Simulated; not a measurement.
The system is SrCoO3.

```
CELL_PARAMETERS angstrom
3.82890 0.00000 0.00000
0.00000 3.82890 0.00000
0.00000 0.00000 3.82890
ATOMIC_POSITIONS crystal
Sr 0.00000 0.00000 0.00000
Co 0.50000 0.50000 0.50000
O 0.50000 0.00000 0.50000
O 0.00000 0.50000 0.50000
O 0.50000 0.50000 0.00000
```

```yaml
Program: an electronic-structure code
Task: single point
Functional: PBE
Potentials_or_basis: built-in PAW
Cutoff: "420 eV (not typed: the program's choice for these potentials)"
k_mesh: 7 × 7 × 7
Occupations: fermi-dirac, width 0.05 eV
Spin: collinear spin, ferromagnetic start
Starting_moments: "[0.0, 2.0, 0.0, 0.0, 0.0] μB"
```

On this cell: pressure 1.0 GPa; largest force zero by symmetry; net moment 2.80 μB per cell; site moments Sr +0.01; Co +1.97; O +0.20 μB; band gap on the k mesh none (metal or under the smearing width).

The same run follows on a disturbed copy (atoms moved at random, drawn with an rms of 0.05 Å):

```
Sr Co O
1.0
     3.82890    0.00000    0.00000
     0.00000    3.82890    0.00000
     0.00000    0.00000    3.82890
Sr Co O
1 1 3
Cartesian
  0.0161 0.0058 -0.0387
  1.9243 1.9049 1.8994
  1.9508 -0.0106 1.9418
  -0.0282 1.9647 1.8755
  1.9071 1.9014 -0.0011
```

**Question.** What changes?

**Answer.** The energy (extrapolated to zero smearing) moves by +5.1 meV/atom; pressure 1.2 GPa; largest force 0.559 eV/Å; net moment 2.79 μB per cell; site moments Sr +0.01; Co +1.94; O +0.20 μB; band gap on the k mesh none (metal or under the smearing width).

Forces on the atoms (eV/Å):
```
Sr  -0.043 -0.030  0.120
Co  -0.114  0.035 -0.010
O   -0.245  0.246 -0.116
O    0.495 -0.235  0.111
O   -0.093 -0.017 -0.105
```

Stress tensor (GPa, compression positive):
```
 1.48 -0.08  0.02
-0.08  1.16  0.06
 0.02  0.06  1.11
```

Caveats: a cell with one magnetic atom can't hold antiferromagnetic order, which such compounds often take; semilocal functionals often make such compounds metallic where correlation or magnetic order opens a gap, which also shifts bond lengths.

Of two timed runs behind this (PBE single point; inputs of 5 atoms), the shorter took 4 s of wall time and the longer 65 s, on 2 threads of Arm Neoverse V1. Launch command: `dft run input.yaml --threads 2 --pin off --max-ram 5120MiB --backend cpu --events-out ev --progress --plain --runs-dir out`. The hosts were shared, and the program was a development build.
